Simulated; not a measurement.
## Compressing SnAs: a fit and a missing row

SnAs, Fm-3m, a = 5.713 Å. The structure is a COD entry; whether it is the stable form wasn't checked. The program: PBEsol, PAW, 420 eV, Γ-centred 12×12×12 mesh on 2 atoms, Gaussian smearing 0.10 eV; no spin polarisation. Symmetry fixes shape and atoms, so the cell is only scaled; pressure is positive in compression.

```
V (Å³/atom) P (GPa)
     20.511    12.63
     21.210        ?
     21.909     5.21
     22.608     2.36
     23.308    -0.04
     24.007    -2.05
     24.706    -3.74
     25.638    -5.58
```

Question: Take V0 = 23.308 Å³/atom, count pressures from its P0 = -0.04 GPa, fit the third-order Birch–Murnaghan form to the other rows, and predict the missing pressure.

Answer: With the Eulerian strain f = ½[(V0/V)^(2/3) − 1] and y = (P − P0)/[3f(1 + 2f)^(5/2)], the form is the line y = B0 + 1.5 B0 (B0′ − 4) f. Rows (f, y): 0.04448, 76.7; 0.02106, 75.0; 0.01027, 74.0; -0.00975, 72.2; -0.01904, 71.4; -0.03077, 70.3. Means f = 0.002708, y = 73.267; Σ(Δf)² = 0.003888, ΣΔfΔy = 0.3340; the slope is their ratio. y = 73.03 + 85.90 f GPa, so B0 = 73.0 GPa and B0′ = 4 + 2 × (85.90)/(3 × 73.03) = 4.78. At V = 21.210, f = 0.03245, y = 75.82 and P = 8.60 GPa. The run gave 8.59 GPa, so the fit is 0.01 GPa too high, within twice the rms miss on the fitted rows (0.009 GPa).

Wall-clock times with 2 atoms in the input, where recorded: PBEsol single point (7 runs), 1.5 to 2.2 s each; PBEsol cell relaxation, 14 s. They ran on one thread of various AMD EPYC, Arm Neoverse and Intel Xeon processors. This isn't a like-for-like benchmark. The hosts were shared, so the times are rough. The program was a development build.
